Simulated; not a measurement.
# LiO (Pm-3m): a series of runs

Runs on LiO. Level: LDA. Tasks: single point, equation of state.

Program: an electronic-structure code. These are calculated values, not measurements. Logs are shortened: lines on timing, memory, paths and dates and some standing lists are left out, and cuts for length are marked.

**1. The structure**

It takes space group Pm-3m (No. 221, cubic). The conventional cell has a = 2.538 Å, b = 2.538 Å, c = 2.538 Å, α = 90.00°, β = 90.00°, γ = 90.00°. O (site symmetry m-3m) is surrounded by 8 Li at 2.20 Å. Li (site symmetry m-3m) is surrounded by 8 O at 2.20 Å.

The cell comes from a database or a generator and needn't be the stable form of this composition.

**2. Single point, LDA, 7.68 Å³/atom (volume scaled by 0.94)**

input.yaml reads:

```yaml
crystal:
  lattice:
    - [2.4863080738, 0.0, 0.0]
    - [0.0, 2.4863080738, 0.0]
    - [0.0, 0.0, 2.4863080738]
  atoms:
    - { symbol: O, position: [0.0, 0.0, 0.0] }
    - { symbol: Li, position: [0.5, 0.5, 0.5] }
kpoints:
  mp_grid: { grid: [10, 10, 10] }
scf:
  occupations: { method: fermi_dirac, width: 0.05 }
hamiltonian:
  xc: lda
  pseudopotentials: { kind: all_electron, lapw: { basis_error: 0.001 } }
output:
  forces: true
  stress: true
  eigenvalues: true
```

Potentials or basis: all-electron LAPW, scalar-relativistic.

On the command line:

```
> dft run input.yaml --threads 1 --pin off --max-ram 3072MiB --backend cpu --events-out ev --progress --plain --runs-dir out
```

What it wrote:

```text
Warning: RAYON_NUM_THREADS=1 ignored (pool sized by the plan → 1); use --threads N
LAPW: plane waves up to 8.063 Å⁻¹, error target 1.0e-3 eV per atom; small_component_spin mean_spin; Li in spheres of 0.946 Å, 3 of its electrons in bands, Dirac shells []; O in spheres of 1.207 Å, 6 of its electrons in bands, Dirac shells [] (how accurate: hamiltonian.pseudopotentials.lapw.basis_error, Limitations)
Engine: dft, aarch64-unknown-linux-gnu
Pseudopotentials: kind: all_electron
Pseudopotential: O, LAPW, valence charge 6, lapw/all_electron/scalar/gaussian/O, Koelling and Harmon's equation, gaussian nucleus
Pseudopotential: Li, LAPW, valence charge 3, lapw/all_electron/scalar/gaussian/Li, Koelling and Harmon's equation, gaussian nucleus
Functional definition: SPW92
  exchange = slater_x
  correlation = pw_c
Crystal: 2 atoms, lattice volume = 15.370 Å³
Basis set: ecut = 247.69203146645978 eV, 147 PW (Γ), exchange–correlation at level 2
Bands: 9, of which v1, the nominal top of the filled ones, is band 5 counted from 1 (4 counted from 0)
Symmetry: 48 space group operations
Space group: Pm-3m (ITA 221), of the structure as read, at distance tolerance 2.5e-5 Å
k-points: 56 of 1000
Non-local potential: O, projectors of the file, none
Non-local potential: Li, projectors of the file, none
Initial density: superposition of atomic densities (chi_scale 0.1, normalization cell, long waves kept (reshape's long-wave potential 0.00 eV rms))
Initial wavefunctions: plane waves of lowest kinetic energy (no species holds an atomic orbital)
Functional: x = slater, c = lda
iter 1 solved again at ethr=1.69e-3 eV; its pass at ethr=1.00e-1 eV (dr2=1.52e-1 eV) is discarded
SCF iter   1: F=—  HF=-2237.595360 eV  |F-HF|=—  |Δ(HF+E_count)|=         —  Δρ=3.01e-2  dr2=1.52e-1  ethr=1.69e-3  ⟨swp⟩=2.3  Hψ=3717  notcnv=0
preconditioner: auto → none  [metal: Δε(μ)=0.088 eV  Ē_g=20.463 eV  σ=0.050 eV  W_gap=0.36  n_scr=0 (ndim 8)  ℏωp=25.1 eV  f_vac=0.000  D(μ)=1.75/eV (n_scr^D=26)]
iter 2 solved again at ethr=5.27e-5 eV; its pass at ethr=1.69e-3 eV (dr2=4.74e-3 eV) is discarded
SCF iter   2: F=—  HF=-2237.431704 eV  |F-HF|=—  |Δ(HF+E_count)|=   1.64e-1  Δρ=5.32e-3  dr2=4.75e-3  ethr=5.27e-5  ⟨swp⟩=2.0  Hψ=2690  notcnv=0  defer=1
SCF iter   3: F=—  HF=-2237.417598 eV  |F-HF|=—  |Δ(HF+E_count)|=   1.41e-2  Δρ=4.97e-3  dr2=4.24e-3  ethr=5.27e-5  ⟨swp⟩=2.0  Hψ=1322  notcnv=0
SCF iter   4: F=—  HF=-2237.415910 eV  |F-HF|=—  |Δ(HF+E_count)|=   1.69e-3  Δρ=1.08e-3  dr2=1.97e-4  ethr=4.72e-5  ⟨swp⟩=2.0  Hψ=1359  notcnv=0
SCF iter   5: F=—  HF=-2237.415850 eV  |F-HF|=—  |Δ(HF+E_count)|=   6.00e-5  Δρ=1.31e-4  dr2=2.77e-6  ethr=2.18e-6  ⟨swp⟩=2.0  Hψ=1287  notcnv=0
SCF iter   6: F=-2237.415849 eV  HF=-2237.415849 eV  |F-HF|=1.56e-9  |Δ(HF+E_count)|=   3.48e-7  Δρ=7.64e-6  dr2=9.01e-9  ethr=3.07e-8  ⟨swp⟩=2.0  Hψ=1280  notcnv=0
SCF 1 converged in 6 iterations: F = -2237.415849 eV  dr2 = 9.01e-9
SCF converged after 6 iterations
Free energy (F): -2237.415849 eV
Harris-Foulkes:  -2237.415849 eV  (|F-HF|=1.56e-9)
Internal energy: -2237.402963 eV  (E = F + TS)
E sigma→0 (E₀):  -2237.409406 eV
Entropy (-TS):   -0.012886 eV (-6.443 meV/atom)
Fermi energy:    3.722860 eV
--- Per-component energies (eV) ---
  E_band       = -94.105269
  E_kinetic    = 2224.947382
  E_xc         = -266.228053
  E_electrostatic = -4196.122293  (all electrons and nuclei)
  E_smearing   = -0.012886  (= −TS)
  E_closure    = 0.000000  (closes the sum)
  E_atoms      = -2227.570916  (free atoms, spherical and without spin; not in F)
  Σ components = -2237.415849   (vs F -2237.415849, Δ=0.00e0)
  Basis errors (estimates in eV, not in F): energy 1.9e-4 per atom: plane waves 1.8e-4 (9.4e-5 summed), levels above the bands 3.6e-175, relativity 2.2e-9, radial functions 4.7e-6, core shells 6.5e-8; eigenvalues (radial functions only) 6.7e-5; not estimated: angular momenta, meshes, grids; target (lapw.basis_error) 1.0e-3; muffin-tin radii Li 0.946 Å, O 1.207 Å
--- Forces (eV/Å), atoms counted from 1 ---
  atom   1  O     -0.00000000     0.00000000     0.00000000
  atom   2  Li     0.00000000     0.00000000     0.00000000
  max |Σ_I F_I| component: 5.55e-32 eV/Å
--- Stress (GPa, compression-positive) ---
       -8.763226       0.000000       0.000000
        0.000000      -8.763226       0.000000
        0.000000       0.000000      -8.763226
  P = ⅓ Tr σ = -8.7632 GPa (-87.632 kbar)
--- Band table (eV; the first three rows and the last of 56) ---
  k-point 0: bands = ["-38.4325", "-13.8757", "3.5084", "3.5084", "3.5084", "13.0112", "20.9223", "20.9223", "24.7568"]
  k-point 1: bands = ["-38.4251", "-13.7990", "2.9972", "3.5660", "3.5660", "13.2096", "20.2713", "21.1628", "24.6203"]
  k-point 2: bands = ["-38.4059", "-13.5886", "1.8014", "3.7206", "3.7206", "13.5150", "19.4498", "21.8826", "24.2329"]
  k-point 55: bands = ["-38.2365", "-10.8129", "1.2024", "1.2024", "1.2024", "13.2050", "13.2050", "13.2050", "29.3953"]
```

Wall time 4.1 s (1 thread of Arm Neoverse V1, shared host); peak memory 0.22 GiB.

What came out:

| Item | Value |
| --- | --- |
| Free energy | -2237.4158 eV |
| Pressure | -8.8 GPa |
| Band gap on the k mesh | none (metal or under the smearing width) |

Caveat: an odd number of electrons without spin polarisation forces a metal; a magnetic or distorted state may lie lower.

**3. Single point, LDA, 7.85 Å³/atom (volume scaled by 0.96)**

Edit input.yaml of step 2 so:

```diff
@@ -2,5 +2,5 @@
   lattice:
-    - [2.4863080738, 0.0, 0.0]
-    - [0.0, 2.4863080738, 0.0]
-    - [0.0, 0.0, 2.4863080738]
+    - [2.5038178625, 0.0, 0.0]
+    - [0.0, 2.5038178625, 0.0]
+    - [0.0, 0.0, 2.5038178625]
   atoms:
```

Potentials or basis: all-electron LAPW, scalar-relativistic.

On the command line:

```
> dft run input.yaml --threads 1 --pin off --max-ram 3072MiB --backend cpu --events-out ev --progress --plain --runs-dir out
```

It took 3.6 s on 1 thread of Arm Neoverse V1, shared host; peak memory 0.23 GiB.

It converged, with:

```
Free energy            : -2237.3964 eV
Pressure               : -10.2 GPa
Band gap on the k mesh : none (metal or under the smearing width)
```

Caveat: an odd number of electrons without spin polarisation forces a metal; a magnetic or distorted state may lie lower.

**4. Single point, LDA, 8.01 Å³/atom (volume scaled by 0.98)**

Edit input.yaml of step 3 so:

```diff
@@ -2,5 +2,5 @@
   lattice:
-    - [2.5038178625, 0.0, 0.0]
-    - [0.0, 2.5038178625, 0.0]
-    - [0.0, 0.0, 2.5038178625]
+    - [2.5210861176, 0.0, 0.0]
+    - [0.0, 2.5210861176, 0.0]
+    - [0.0, 0.0, 2.5210861176]
   atoms:
```

On the command line:

```
> dft run input.yaml --threads 1 --pin off --max-ram 3072MiB --backend cpu --events-out ev --progress --plain --runs-dir out
```

Wall time 3.6 s (1 thread of Arm Neoverse V1, shared host); peak memory 0.23 GiB.

It converged, with:

| Property | Result |
| --- | --- |
| Free energy | -2237.3741 eV |
| Pressure | -11.6 GPa |
| Band gap on the k mesh | none (metal or under the smearing width) |

Caveat: an odd number of electrons without spin polarisation forces a metal; a magnetic or distorted state may lie lower.

**5. Single point, LDA, 8.18 Å³/atom**

Edit input.yaml of step 4 so:

```diff
@@ -2,5 +2,5 @@
   lattice:
-    - [2.5210861176, 0.0, 0.0]
-    - [0.0, 2.5210861176, 0.0]
-    - [0.0, 0.0, 2.5210861176]
+    - [2.538121, 0.0, 0.0]
+    - [0.0, 2.538121, 0.0]
+    - [0.0, 0.0, 2.538121]
   atoms:
```

On the command line:

```
> dft run input.yaml --threads 1 --pin off --max-ram 3072MiB --backend cpu --events-out ev --progress --plain --runs-dir out
```

It took 3.7 s on 1 thread of Arm Neoverse V1, shared host; peak memory 0.23 GiB.

Results (log left out):

- Free energy: -2237.3493 eV
- Pressure: -12.7 GPa
- Band gap on the k mesh: none (metal or under the smearing width)

Caveat: an odd number of electrons without spin polarisation forces a metal; a magnetic or distorted state may lie lower.

**6. Single point, LDA, 8.34 Å³/atom (volume scaled by 1.02)**

Edit input.yaml of step 5 so:

```diff
@@ -2,5 +2,5 @@
   lattice:
-    - [2.538121, 0.0, 0.0]
-    - [0.0, 2.538121, 0.0]
-    - [0.0, 0.0, 2.538121]
+    - [2.5549302382, 0.0, 0.0]
+    - [0.0, 2.5549302382, 0.0]
+    - [0.0, 0.0, 2.5549302382]
   atoms:
```

Potentials or basis: all-electron LAPW, scalar-relativistic.

On the command line:

```
> dft run input.yaml --threads 1 --pin off --max-ram 3072MiB --backend cpu --events-out ev --progress --plain --runs-dir out
```

Run time: 3.7 s. Hardware: 1 thread of Arm Neoverse V1, shared host; peak memory 0.23 GiB.

It converged, with:

```yaml
Free_energy: -2237.3223 eV
Pressure: -13.7 GPa
Band_gap_on_the_k_mesh: none (metal or under the smearing width)
```

Caveat: an odd number of electrons without spin polarisation forces a metal; a magnetic or distorted state may lie lower.

**7. Single point, LDA, 8.50 Å³/atom (volume scaled by 1.04)**

Edit input.yaml of step 6 so:

```diff
@@ -2,5 +2,5 @@
   lattice:
-    - [2.5549302382, 0.0, 0.0]
-    - [0.0, 2.5549302382, 0.0]
-    - [0.0, 0.0, 2.5549302382]
+    - [2.5715211592, 0.0, 0.0]
+    - [0.0, 2.5715211592, 0.0]
+    - [0.0, 0.0, 2.5715211592]
   atoms:
```

On the command line:

```
> dft run input.yaml --threads 1 --pin off --max-ram 3072MiB --backend cpu --events-out ev --progress --plain --runs-dir out
```

Run time: 3.8 s. Hardware: 1 thread of Arm Neoverse V1, shared host; peak memory 0.23 GiB.

The run converged. Its results:

- Free energy: -2237.2933 eV
- Pressure: -14.6 GPa
- Band gap on the k mesh: none (metal or under the smearing width)

Caveat: an odd number of electrons without spin polarisation forces a metal; a magnetic or distorted state may lie lower.

**8. Single point, LDA, 8.67 Å³/atom (volume scaled by 1.06)**

Edit input.yaml of step 7 so:

```diff
@@ -2,5 +2,5 @@
   lattice:
-    - [2.5715211592, 0.0, 0.0]
-    - [0.0, 2.5715211592, 0.0]
-    - [0.0, 0.0, 2.5715211592]
+    - [2.5879007165, 0.0, 0.0]
+    - [0.0, 2.5879007165, 0.0]
+    - [0.0, 0.0, 2.5879007165]
   atoms:
```

On the command line:

```
> dft run input.yaml --threads 1 --pin off --max-ram 3072MiB --backend cpu --events-out ev --progress --plain --runs-dir out
```

Wall time 3.9 s (1 thread of Arm Neoverse V1, shared host); peak memory 0.23 GiB.

The run converged. Its results:

- Free energy: -2237.2626 eV
- Pressure: -15.4 GPa
- Band gap on the k mesh: none (metal or under the smearing width)

Caveat: an odd number of electrons without spin polarisation forces a metal; a magnetic or distorted state may lie lower.

**9. Equation of state, LDA**

Potentials or basis: all-electron LAPW, scalar-relativistic.

No new run: the results of the series are fitted here.

Results:

```
Equilibrium volume : 7.00 Å³/atom (rough: see the caveat)
Bulk modulus       : 114 GPa (rough)
```

Energy against volume, from the lowest point:
```csv
volume (Å³/atom),energy (meV/atom)
7.685,0.00
7.848,9.72
8.012,20.86
8.175,33.26
8.339,46.77
8.502,61.26
8.666,76.60
```

Caveat: the minimum lies near or beyond the end of the volumes run.
